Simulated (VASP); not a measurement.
Input of a VASP 6.6.1 run:

File INCAR:

```
SYSTEM = NbRu3
ALGO     = Normal         ! electronic algorithm
EDIFF    = 1E-7           ! SCF threshold, eV
EDIFFG   = -0.02          ! ionic threshold
ENCUT    = 600            ! plane-wave cutoff, eV
IBRION   = 2              ! ionic algorithm
ISIF     = 3              ! what is computed and relaxed
ISMEAR   = -1             ! smearing method
LASPH    = .True.         ! aspherical terms in the spheres
LCHARG   = .False.        ! write CHGCAR
LDAU     = .True.         ! DFT+U
LDAUJ    = 0 0          
LDAUL    = 2 2            ! shell
LDAUPRINT= 1            
LDAUTYPE = 2            
LDAUU    = 6 6            ! U, eV
LMAXMIX  = 4              ! l up to which the mixer works
LMIXTAU  = .True.       
LREAL    = .False.        ! projectors in reciprocal space
LWAVE    = .False.        ! write WAVECAR
METAGGA  = R2SCAN         ! meta-GGA
NELM     = 100            ! most SCF steps
NSW      = 60             ! ionic steps
PREC     = Accurate       ! precision mode
SIGMA    = 0.05           ! smearing width, eV
```

KPOINTS

```
k-points
0
Gamma
  5 5 5
  0 0 0
```

POSCAR

```
NbRu3
1.0
    3.8851109900      0.0000000000      0.0000000000
    0.0000000000      3.8851109900      0.0000000000
    0.0000000000      0.0000000000      3.8851109900
Ru Nb
3 1
Direct
    0.5000000000      0.0000000000      0.5000000000
    0.5000000000      0.5000000000      0.0000000000
    0.0000000000      0.5000000000      0.5000000000
    0.0000000000      0.0000000000      0.0000000000
```

Potentials or basis: VASP PAW PBE potentials, release 64 (Ru_pv, Nb_sv).

Launch:

```console
$ cat potpaw_PBE.64/Ru_pv/POTCAR potpaw_PBE.64/Nb_sv/POTCAR > POTCAR
$ mpirun -np 1 vasp_std > vasp.out
```

**Question.** Predict the band gap on the k mesh.

**Answer.** None (metal or under the smearing width).

**Question.** What does it give for the relaxed cell?

**Answer.** a = 3.895 Å, b = 3.895 Å, c = 3.895 Å, α = 90.00°, β = 90.00°, γ = 90.00°.

**Question.** What does it give for the space group after relaxing (to 0.05 Å)?

**Answer.** Pm-3m (No. 221).

**Question.** Predict the relaxed volume.

**Answer.** 14.77 Å³/atom.

The path:
```
step  energy change (eV)  largest force (eV/Å)  pressure (GPa)  volume (Å³)
   1              0.0000                0.0000            1.71        58.64
   2              0.0073                0.0000           -3.43        59.98
   3             -0.0023                0.0000            0.00        59.08
```

Caveat: the PAW data sets were made with another functional, which shifts forces and pressure a little; U without spin polarisation on a metal has little footing; the U is typed as a test and isn't derived for this compound.

Timing: the r2SCAN+U cell relaxation behind this (4 atoms in its input) took 4.2 min of wall time on one MPI rank of Intel Xeon Platinum 8488C (Sapphire Rapids). The host was shared with other jobs.
